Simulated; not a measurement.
Cu$_{3}$Pt: sound and stiffness along [100], [110] and [111]

Computed with DFT PBEsol, scalar-relativistic, plane waves, PAW. Cutoff 420 eV, 12×12×12 k-points (Γ-centred), Fermi-Dirac smearing of 0.15 eV. No spin polarisation.

Relaxed structure:
```cif
data_structure
_symmetry_space_group_name_H-M 'Pm-3m'
_symmetry_Int_Tables_number 221
_cell_length_a 3.6673
_cell_length_b 3.6673
_cell_length_c 3.6673
_cell_angle_alpha 90.000
_cell_angle_beta 90.000
_cell_angle_gamma 90.000
_cell_volume 49.32
loop_
_atom_site_label
_atom_site_type_symbol
_atom_site_symmetry_multiplicity
_atom_site_Wyckoff_symbol
_atom_site_fract_x
_atom_site_fract_y
_atom_site_fract_z
_atom_site_occupancy
Cu1 Cu 3 c 0.00000 0.50000 0.50000 1
Pt1 Pt 1 a 0.00000 0.00000 0.00000 1
```

In a metal, frequencies and elastic constants depend on the k mesh and the smearing, soft modes and shear constants most. Spin–orbit coupling is left out, which can shift energies with elements as heavy as these.

With ions relaxed, on the cubic axes: C11 = 248.3, C12 = 173.7, C44 = 101.2 GPa. The density is 12.986 g/cm³.

Question: Is the crystal stable against strain, and how anisotropic is it?

Answer: Born's conditions hold: C11 + 2C12 = 595.8, C11 − C12 = 74.6 and C44 = 101.2 GPa are all positive. B = (C11 + 2C12)/3 = 198.6 GPa. The two shear moduli are C44 and C′ = (C11 − C12)/2 = 37.3 GPa, so Zener's ratio is A = C44/C′ = 2.71: the tetragonal shear C′ is the soft one, as in many fcc and bcc metals and zincblende crystals. The Cauchy pressure C12 − C44 is 72.6 GPa; it would vanish for pair forces between atoms on inversion centres at zero pressure, and a positive value is usual with metallic or many-body binding, and where atoms off inversion centres relax under shear, which lowers C44.

Question: Give the sound speeds along the three symmetry directions.

Answer: The Christoffel equation gives ρv² for each branch:
```csv
direction,branch,ρv²,GPa,v (m/s)
[100],L,C11,248.3,4373
[100],T (×2),C44,101.2,2791
[110],L,(C11 + C12 + 2C44)/2,312.2,4903
[110],"T, u ∥ [001]",C44,101.2,2791
[110],"T, u ∥ [1-10]",(C11 − C12)/2,37.3,1695
[111],L,(C11 + 2C12 + 4C44)/3,333.5,5068
[111],T (×2),(C11 − C12 + C44)/3,58.6,2124
```

Question: How does Young's modulus depend on direction?

Answer: Inverting gives S11 = 9.495, S12 = -3.908, S44 = 9.886 TPa⁻¹. Along a unit vector (l, m, n), 1/E = S11 − 2(S11 − S12 − S44/2)(l²m² + m²n² + n²l²), where the last bracket is 0, 1/4 and 1/3 for [100], [110] and [111]: E = 105, 190 and 259 GPa. With A > 1 the body diagonal is stiffest. For a film on (001), the biaxial modulus is C11 + C12 − 2C12²/C11 = 179 GPa and the normal strain is −2C12/C11 = -1.40 times the in-plane one.

Wall-clock times: PBEsol elastic-constant run (4 atoms), 2.2 min; PBEsol phonon run, 7.9 min. They ran on one thread of Arm Neoverse V2. Launch command: `dft run input.yaml --threads 1 --pin off --max-ram 3072MiB --backend cpu --events-out ev --progress --plain --runs-dir out`. Each time covers all that its run computed. The hosts were shared, so the times are rough. The program was a development build.
